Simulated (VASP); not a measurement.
Crystal: LaSbTe.

```xyz
6
Lattice="4.4099 0.0000 0.0000 0.0000 4.4099 0.0000 0.0000 0.0000 9.7400" Properties=species:S:1:pos:R:3 pbc="T T T"
La    0.0000    2.2049    7.0354
La    2.2049    0.0000    2.7046
Sb    0.0000    0.0000    0.0000
Sb    2.2049    2.2049    0.0000
Te    0.0000    2.2049    3.6285
Te    2.2049    0.0000    6.1115
```

The cell is a database's computed one.

| Item | Value |
| --- | --- |
| Program | VASP 6.6.1 |
| Task | relaxation of cell and atoms |
| Functional | LDA |
| Potentials or basis | VASP PAW LDA potentials, release 64 (La, Sb, Te) |
| Cutoff | 600 eV |
| k mesh | 8 × 8 × 4 |
| Occupations | methfessel-paxton, width 0.1 eV |
| Spin | no spin polarisation |

At the start: pressure -3.9 GPa; volume 31.57 Å³/atom.

**Question.** How do energy, volume and symmetry change on relaxing?

**Answer.** Over 12 steps the energy falls by 28.7 meV/atom and the volume is 29.40 Å³/atom (-6.9 %); space group P4/nmm (No. 129, to 0.05 Å).

The path:
```csv
step,energy change (eV),largest force (eV/Å),pressure (GPa),volume (Å³)
1,0.0000,0.0192,-3.94,189.41
2,-0.0843,0.0828,3.39,168.91
3,-0.1645,0.0409,0.00,176.90
4,-0.1644,0.0418,0.10,176.65
5,-0.1712,0.0185,0.10,176.30
6,-0.1717,0.0407,0.10,176.17
7,-0.1720,0.0343,-0.07,176.65
8,-0.1720,0.0350,-0.07,176.61
9,-0.1722,0.0232,-0.06,176.59
10,-0.1724,0.0091,-0.05,176.56
11,-0.1724,0.0044,0.06,176.25
12,-0.1724,0.0060,0.02,176.39
```

Final structure:
```
La Sb Te
1.0
     4.33313    0.00000    0.00000
     0.00000    4.33313    0.00000
     0.00000    0.00000    9.39425
La Sb Te
2 2 2
Direct
  0.00000 0.50000 0.72204
  0.50000 0.00000 0.27796
  0.00000 0.00000 0.00000
  0.50000 0.50000 0.00000
  0.00000 0.50000 0.37156
  0.50000 0.00000 0.62844
```

Cost: the LDA cell relaxation behind this (6 atoms in its input) took 10 min on 2 MPI ranks of Intel Xeon Platinum 8488C (Sapphire Rapids). Launch command: `mpirun -np 2 vasp_std > vasp.out`. The host was shared with other jobs, which can slow a run.
